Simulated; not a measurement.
TlBr:

```
Tl Br
1.0
     3.98000    0.00000    0.00000
     0.00000    3.98000    0.00000
     0.00000    0.00000    3.98000
Tl Br
1 1
Direct
  0.00000 0.00000 0.00000
  0.50000 0.50000 0.50000
```

```yaml
Program: an electronic-structure code
Task: relaxation of cell and atoms
Functional: revPBE
Potentials_or_basis: built-in PAW
Cutoff: "420 eV (not typed: the program's choice for these potentials)"
k_mesh: 7 × 7 × 7
Occupations: fermi-dirac, width 0.05 eV
Spin: no spin polarisation
```

At the start: volume 31.52 Å³/atom.

Task: How do energy, volume and symmetry change on relaxing?

Result: It ends after 5 steps and the volume is 35.93 Å³/atom (+14.0 %); space group Pm-3m (No. 221, to 0.05 Å).

The path:
```csv
step,energy change (eV),largest force (eV/Å),volume (Å³)
1,0.0000,0.0000,63.04
2,-0.0489,0.0000,67.29
3,-0.0634,0.0000,70.88
4,-0.0640,0.0000,71.86
5,-0.0649,0.0000,71.86
```

Final structure:
```
Tl Br
1.0
     4.15753    0.00000    0.00000
     0.00000    4.15753    0.00000
     0.00000    0.00000    4.15753
Tl Br
1 1
Direct
  0.00000 0.00000 0.00000
  0.50000 0.50000 0.50000
```

Caveat: the plane-wave basis is chosen anew once the cell has moved, so the energies of steps on either side of that aren't comparable; the volume moved by +14 % from the deposited cell, more than functionals usually miss; the PAW data sets come from PBE, with cores solved anew for the run's functional, which leaves a small shift of forces and pressure.

Cost: the revPBE cell relaxation behind this (2 atoms in its input) took 7 s of wall time on 2 threads of Intel Xeon at 2.5 GHz (Skylake/Cascade Lake), with a peak memory of 0.35 GiB. The command was `dft run input.yaml --threads 2 --pin off --max-ram 5632MiB --backend cpu --events-out ev --progress --plain --runs-dir out`. The host was shared, so the time is rough. The program was a development build.
